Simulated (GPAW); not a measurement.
# CaF2 (P4/mmm) in GPAW: single point with PBE

Aim: the single point of CaF2 with PBE.

Everything below comes from runs of GPAW 26.7.0. Logs are shortened: lines on timing, memory, paths and dates and some standing lists are left out, and cuts for length are marked. The log counts tension as positive stress, the text compression.

### Step 1. Starting point

Symmetry: P4/mmm, No. 123, tetragonal system. The conventional cell has a = 3.750 Å, b = 3.750 Å, c = 3.023 Å, α = 90.00°, β = 90.00°, γ = 90.00°. Ca (site symmetry 4/mmm) is surrounded by 8 F at 2.41 Å. Around F (site symmetry mmm) lie 4 Ca at 2.41 Å and 4 F at 2.65 Å.

The cell comes from a database or a generator and needn't be the stable form of this composition.

### Step 2. Single point, PBE

run.py

```python
from ase import Atoms
from ase.dft.bandgap import bandgap
from ase.io import write
from ase.units import GPa
from gpaw import GPAW, PW

atoms = Atoms(['Ca', 'F', 'F'],
              cell=[[3.749573, 0.0, 0.0],
                    [0.0, 3.749573, 0.0],
                    [0.0, 0.0, 3.022894]],
              scaled_positions=[[0.0, 0.0, 0.5],
                                [0.5, 0.0, 0.0],
                                [0.0, 0.5, 0.0]],
              pbc=True)

calc = GPAW(mode=PW(550),
            xc='PBE',
            kpts={'size': (6, 6, 7), 'gamma': True},
            occupations={'name': 'fermi-dirac', 'width': 0.05},
            nbands=22,
            maxiter=120,
            txt='gpaw.txt')
atoms.calc = calc
energy = atoms.get_potential_energy()
forces = atoms.get_forces()
stress = atoms.get_stress()
calc.write('gs.gpw')
write('result.traj', atoms)
print(f'Energy: {energy:.6f} eV')
print('Forces (eV/A):')
print(forces.round(4))
print('Stress (GPa):', (stress / GPa).round(3))
print('Fermi level:', round(calc.get_fermi_level(), 4), 'eV')
print(f'Gap: {bandgap(calc)[0]:.4f} eV, direct: {bandgap(calc, direct=True)[0]:.4f} eV')
```

Potentials or basis: GPAW PAW data sets (gpaw-data 1.2.1), pw.

On the command line:

```sh
> OMP_NUM_THREADS=1 python run.py
```

gpaw.txt:

```text
__  _  _
 | _ |_)|_||  |
 |__||  | ||/\| - 26.7.0

Input parameters:
  mode=PW(ecut=550.0),
  kpts=MonkhorstPack(size=(6, 6, 7), gamma=True),
  maxiter=120,
  nbands=22,
  occupations=Occupations(name='fermi-dirac', width=0.05),
  xc=XC(name='PBE')

Diagonalizing LCAO Hamiltonian
Converting LCAO to pw mode
   .--------.
  /|        |
 * |        |
 | |        |
 Ca.--------.
 |F        /
 *---F----*

Atoms  # Å, Bohr magnetons
|   | symbol |        x |        y |        z |    initial magnetic moments |
|---|--------|----------|----------|----------|-----------------------------|
| 0 |     Ca | 0.000000 | 0.000000 | 1.511447 | ( 0.0000,  0.0000,  0.0000) |
| 1 |      F | 1.874786 | 0.000000 | 0.000000 | ( 0.0000,  0.0000,  0.0000) |
| 2 |      F | 0.000000 | 1.874786 | 0.000000 | ( 0.0000,  0.0000,  0.0000) |

Unit cell  # Å
| periodic |        x |        y |        z |  lengths |    angles |
|----------|----------|----------|----------|----------|-----------|
|      yes | 3.749573 | 0.000000 | 0.000000 | 3.749573 | 90.000000 |
|      yes | 0.000000 | 3.749573 | 0.000000 | 3.749573 | 90.000000 |
|      yes | 0.000000 | 0.000000 | 3.022894 | 3.022894 | 90.000000 |

Number of symmetries: 16
Symmetry operations  # r_c * U_cc + t_c -> r_c
|    | kind |            matrix            |
|----|------|------------------------------|
|  0 |  E   |  1, 0, 0,  0, 1, 0,  0, 0, 1 |
|  1 |  σ   |  1, 0, 0,  0, 1, 0,  0, 0,-1 |
|  2 |  σ   |  1, 0, 0,  0,-1, 0,  0, 0, 1 |
|  3 |  C2  |  1, 0, 0,  0,-1, 0,  0, 0,-1 |
|  4 |  σ   |  0, 1, 0,  1, 0, 0,  0, 0, 1 |
|  5 |  C2  |  0, 1, 0,  1, 0, 0,  0, 0,-1 |
|  6 |  C4  |  0, 1, 0, -1, 0, 0,  0, 0, 1 |
|  7 |  S4  |  0, 1, 0, -1, 0, 0,  0, 0,-1 |
|  8 |  C4  |  0,-1, 0,  1, 0, 0,  0, 0, 1 |
|  9 |  S4  |  0,-1, 0,  1, 0, 0,  0, 0,-1 |
| 10 |  σ   |  0,-1, 0, -1, 0, 0,  0, 0, 1 |
| 11 |  C2  |  0,-1, 0, -1, 0, 0,  0, 0,-1 |
| 12 |  σ   | -1, 0, 0,  0, 1, 0,  0, 0, 1 |
| 13 |  C2  | -1, 0, 0,  0, 1, 0,  0, 0,-1 |
| 14 |  C2  | -1, 0, 0,  0,-1, 0,  0, 0, 1 |
| 15 |  i   | -1, 0, 0,  0,-1, 0,  0, 0,-1 |

BZ-sampling:
  Number of BZ points: 252
  Number of IBZ points: 40

  Monkhorst-Pack size: [6, 6, 7]
  Monkhorst-Pack shift: [0.08333333333333333, 0.08333333333333333, 0.0]

K-points  # in reciprocal-cell coordinates
|     |                                coordinates |     weight |
|-----|--------------------------------------------|------------|
|   0 | (  0.00000000,   0.00000000,   0.00000000) | 0.00396825 |
|   1 | (  0.00000000,   0.00000000,   0.14285714) | 0.00793651 |
|   2 | (  0.00000000,   0.00000000,   0.28571429) | 0.00793651 |
|   3 | (  0.00000000,   0.00000000,   0.42857143) | 0.00793651 |
|   4 | (  0.16666667,   0.00000000,   0.00000000) | 0.01587302 |
|   5 | (  0.16666667,   0.00000000,   0.14285714) | 0.03174603 |
|   6 | (  0.16666667,   0.00000000,   0.28571429) | 0.03174603 |
|   7 | (  0.16666667,   0.00000000,   0.42857143) | 0.03174603 |
|   8 | (  0.16666667,   0.16666667,   0.00000000) | 0.01587302 |
|   9 | (  0.16666667,   0.16666667,   0.14285714) | 0.03174603 |
| ... |                                            |            |
|  39 | (  0.50000000,   0.50000000,   0.42857143) | 0.00793651 |

Plane wave coefficients: 1276
Cutoff: 550.0 eV

Spin-components: 1 (collinear spins)
Bands:           22
Projectors:      15
Spin-degeneracy: 2
Datatype:        complex128

Parallelization:
  kpt:    1
  domain: 1
  band:   1

Density:
  Valence electrons: 24.0
  Components: 1
  Grid points: [21 21 18]
  Charge: 0.0  # |e|

Potential:
  Grid points: [21 21 18]

species:
  Ca:
    name:    Calcium
    Z:       20.0
    valence: 10
    core:    10
    charge:  0.0  # [|e|]
    compensation charges:
      type: gauss
      rc: 0.37  # [Å]
      lmax: 2
    cutoffs:
      filter: 2.10  # [Å]
      core: 1.17  # [Å]
    projectors
    | kind |    occ | energy [eV] | rcut [Å] |
    |------|--------|-------------|----------|
    |   3s |  2.000 |     -47.086 |    1.175 |
    |   4s |  2.000 |      -3.766 |    1.175 |
    |   3p |  6.000 |     -28.008 |    1.154 |
    |    p |        |      -0.797 |    1.154 |
    |    d |        |       0.000 |    0.937 |

    Using partial waves for Ca as LCAO basis

  F:
    name:    Fluorine
    Z:       9.0
    valence: 7
    core:    2
    charge:  0.0  # [|e|]
    compensation charges:
      type: gauss
      rc: 0.20  # [Å]
      lmax: 2
    cutoffs:
      filter: 1.14  # [Å]
      core: 0.74  # [Å]
    projectors
    | kind |    occ | energy [eV] | rcut [Å] |
    |------|--------|-------------|----------|
    |   2s |  2.000 |     -29.898 |    0.635 |
    |   2p |  5.000 |     -11.110 |    0.635 |
    |    s |        |      -2.687 |    0.635 |
    |    p |        |      16.102 |    0.635 |
    |    d |        |       0.000 |    0.635 |

    Using partial waves for F as LCAO basis

Reference energy: -23939.030803  # eV

eigensolver:
  PPCG
  Converge bands: occupied
  niter=2

density mixing:
  MSR1-Mixer
  Pratt-step length: 0.05
  Maximum mixing coefficient: 0.75
  Old densities: 10
  SVD Regularization: 0.005
  Good broyden scale: 1.0
  Trust region scale: 1.0
  Backstep threshold: 4.0
  History deletion threshold: 6.0
  Fourier metric: weight=20.0, sigma=0.015

occupation numbers:
  Fermi-Dirac:
    width: 0.0500  # eV

poisson solver:
  ecut: 4400.0  # eV

xc functional:
  name: PBE with 2 nearest neighbor stencil

convergence criteria:
- Maximum [total energy] change in last 3 cyles: 0.0005 eV / valence electron
- Maximum integral of absolute [dens]ity change: 0.0001 electrons / valence electron
- Maximum integral of absolute [eigenst]ate change: 4e-08 eV^2 / valence electron
maximum number of iterations: 120

SCF iterations
|iter     | |      energy | eigst |  dens |
|---------|-|-------------|-------|-------|
|iter:   1| |  -17.343706 | -0.04 |       |
|iter:   2| |  -17.116437 | -2.04 | -1.13 |
|iter:   3| |  -16.494615 | -1.07 | -1.17 |
|iter:   4| |  -16.517508 | -3.61 | -1.60 |
|iter:   5| |  -16.534447 | -3.46 | -1.87 |
|iter:   6| |  -16.534613 | -5.23 | -2.93 |
|iter:   7| |  -16.534662c| -5.92 | -3.28 |
|iter:   8| |  -16.534663c| -7.65c| -4.19c|

Converged in 8 steps
Energy contributions relative to reference atoms: (reference = -23939.030803)

Energy contributions:
  Kinetic:          19.019375
  Coulomb:         -17.298484
  Zero:             -0.102711
  External:          0.000000
  Xc:              -18.152843
  Entropy:          -0.000000
  Spinorbit:         0.000000
  ----------------------------
  Free energy:     -16.534663
  Extrapolated:    -16.534663

dipole moment: (-23.562320, -23.562320, -18.042221)  # |e|*Ang

Fermi level: 3.264
Eigenvalues  # (at kpt = [0.000, 0.000, 0.000])
| band index |      eig [eV] | occ [0-2] |
|------------|---------------|-----------|
|          0 |       -36.136 |     2.000 |
|        ... |               |           |
|          4 |       -17.104 |     2.000 |
|          5 |       -16.852 |     2.000 |
|          6 |        -0.926 |     2.000 |
|          7 |        -0.926 |     2.000 |
|          8 |        -0.044 |     2.000 |
|          9 |         0.340 |     2.000 |
|         10 |         0.817 |     2.000 |
|         11 |         0.817 |     2.000 |
|         12 |         6.573 |     0.000 |
|         13 |         7.887 |     0.000 |
|         14 |         8.972 |     0.000 |
|         15 |         9.635 |     0.000 |
|         16 |        10.365 |     0.000 |
|         17 |        10.365 |     0.000 |
|         18 |        16.836 |     0.000 |
|         19 |        18.595 |     0.000 |
|        ... |               |           |
|         21 |        22.965 |     0.000 |

Gap: 5.167 eV
Transition (v -> c):
  (s=0, k=39, n=11, [0.50, 0.50, 0.43]) -> (s=0, k=0, n=12, [0.00, 0.00, 0.00])
Direct/indirect transitions are different
Direct gap: 5.756 eV
Transition at: (s=0, k=0, n=11, [0.00, 0.00, 0.00])

Forces  # eV/Ang
|        x |        y |       z |
|----------|----------|---------|
| -0.00000 | -0.00000 | 0.00000 |  # Ca   0
| -0.00000 | -0.00000 | 0.00000 |  # F    1
| -0.00000 | -0.00000 | 0.00000 |  # F    2

Stress tensor  # eV/Ang^3
|        x |        y |        z |
|----------|----------|----------|
| 0.008727 | 0.000000 | 0.000000 |
| 0.000000 | 0.008727 | 0.000000 |
| 0.000000 | 0.000000 | 0.008876 |

# Writing to gs.gpw (mode='')
```

Run time: 20 s. Hardware: 1 thread of Arm Neoverse V1, shared host; peak memory 0.15 GiB.

These settings aren't checked as converged: the numbers below hold their error.

What came out:

```
Free energy            : -16.5347 eV
Pressure               : -1.4 GPa
Band gap on the k mesh : 5.17 eV, indirect (least direct gap 5.76 eV)
```

Caveat: the cutoff is short for stress and forces, so pressures can be off by a GPa or more; an odd mesh through Γ misses points on the zone boundary, where band edges often lie.
